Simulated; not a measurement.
# A short bond in LiPd

```
CELL_PARAMETERS angstrom
2.76730 0.00000 0.00000
-1.38365 2.39655 0.00000
0.00000 0.00000 4.13060
ATOMIC_POSITIONS crystal
Li 0.00000 0.00000 0.00000
Pd 0.33333 0.66667 0.50000
```

The cell is entry 1523155 of the Crystallography Open Database, unrelaxed.

Its shortest bond, of 2.611 Å between atom 1 (Li) and the nearest image of atom 2 (Pd), is scaled by moving both atoms along it, with the cell held. The force apart is half the difference of the two atoms' forces along the bond; it holds the pull and push of their other neighbours too.

Computed with an electronic-structure code; functional PBE, scalar-relativistic. Settings: a Γ-centred 12×12×7 k mesh, Fermi–Dirac smearing of 0.05 eV, no spin polarisation. Methods: LAPW: all electrons, basis error target 1 meV/atom; PAW: frozen-core files, cutoff 420 eV; norm-conserving: pseudopotentials, cutoff 1116 eV.

Energies are extrapolated to zero smearing and count from the unscaled cell; pressure is positive in compression; gaps take the mesh and a band path. No temperature or zero-point motion is included.

```csv
bond (Å),force apart (eV/Å),P LAPW (GPa),ΔE LAPW (eV/atom),P PAW − LAPW (GPa),ΔE PAW − LAPW (meV/atom),force PAW − LAPW (eV/Å)
2.611,0.00,2.58,0.000,0.03,0.0,0.000
2.298,1.05,5.05,0.077,0.04,-0.2,0.000
2.141,?,8.33,0.188,0.03,-0.3,-0.002
1.828,5.05,20.6,0.691,0.01,-1.2,-0.009
1.514,14.00,47.4,2.055,-1.00,-10.9,-0.365
```

(1) Give the missing entry: row "2.141", column "force apart (eV/Å)".

(2) At the last bond length, how far does norm-conserving lie from LAPW in pressure and in the largest force component?

(3) How do the Löwdin populations by LAPW change from the unscaled cell to the last row, on the two atoms of the bond?

## Answers

(1) 1.85.

(2) norm-conserving: +0.48 GPa, 0.120 eV/Å, on a LAPW pressure of 47.4 GPa.

(3) Pd2 4d 9.59 → 9.67 electrons an atom. These are projections on the shells that the free atoms fill; 0.48 e a cell lies outside them at the start and 0.42 e at the end.

Run times: 11 timed runs behind this (inputs of 2 atoms) needed 4.1 s to 4.1 min of wall time each (median 25 s), on one thread of Arm Neoverse V1. Launch command: `dft run input.yaml --threads 1 --pin off --max-ram 2048MiB --backend cpu --events-out ev --progress --plain --runs-dir out`. The hosts were shared, and the program was a development build.
